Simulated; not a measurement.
InF3 under changes of volume

One of the cells (14.389 Å³/atom); the others are scaled copies at fixed shape and fractional positions:

```xyz
8
Lattice="2.6021 1.5023 4.9075 -2.6021 1.5023 4.9075 0.0000 -3.0047 4.9075" Properties=species:S:1:pos:R:3 pbc="T T T"
In    0.0000    0.0000    7.3613
In    0.0000    0.0000    0.0000
F    -0.7583    1.5023    8.5881
F    -1.6802    0.0945    6.1344
F     0.9219    1.4079    6.1344
F     0.7583   -1.5023    6.1344
F    -0.9219   -1.4079    8.5881
F     1.6802   -0.0945    8.5881
```

The cell comes from a database or a generator and needn't be the stable form of this composition.

| Quantity | Value |
| --- | --- |
| Program | unnamed code |
| Functional | PBEsol |
| Potentials or basis | all-electron LAPW, scalar-relativistic |
| Cutoff | 407 eV (chosen from the basis error) |
| Basis error allowed | 0.001 eV/atom |
| k mesh | 6 × 6 × 6 |
| Occupations | fermi-dirac, width 0.05 eV |
| Spin | no spin polarisation |

```csv
volume (Å³/atom),energy over the lowest point (meV/atom),pressure (GPa),gap on the mesh (eV),largest force (eV/Å)
13.525,?,?,?,?
13.813,9.62,5.3,4.44,0.231
14.101,2.56,2.6,4.30,0.090
14.389,0.00,0.3,4.16,0.039
14.677,1.44,-1.8,4.02,0.156
14.964,6.45,-3.7,3.88,0.264
15.252,14.64,-5.4,3.75,0.363
```

Problem. What does the run at 13.525 Å³/atom give?

Solution. Energy over the lowest point 21.71 meV/atom; pressure 8.2 GPa; gap on the mesh 4.58 eV; largest force 0.384 eV/Å.

Worked out: A Birch-Murnaghan fit of order 3 (a polynomial in V^(-2/3)) to the other rows has its minimum at 14.42 Å³/atom with B0 = V·E''(V) = 110 GPa and B' = 4.8 at fixed shape and positions, which overstates the stiffness. It gives 21.73 meV/atom at 13.525 Å³/atom, against the run's 21.71, and -dE/dV = 8.3 GPa, against 8.2. A straight line through the other rows of the gap, of slope -6.99 eV per unit of ln V, extrapolates to 4.59 eV, against the run's 4.58.

Energies are extrapolated to zero smearing.

Caveats: spin-orbit coupling is left out, which moves the levels of the heavy elements.

A mesh can miss the band edges.

The runs don't all hold the same shells in valence.

Run times: 7 timed runs behind this (PBEsol single point; inputs of 8 atoms) took 28 to 31 s of wall time each (median 28 s), on 4 threads of Intel Xeon Platinum 8259CL (Skylake/Cascade Lake). Launch command: `dft run input.yaml --threads 4 --pin off --max-ram 12288MiB --backend cpu --events-out ev --progress --plain --runs-dir out`. The hosts were shared, so the times are rough. The program was a development build.
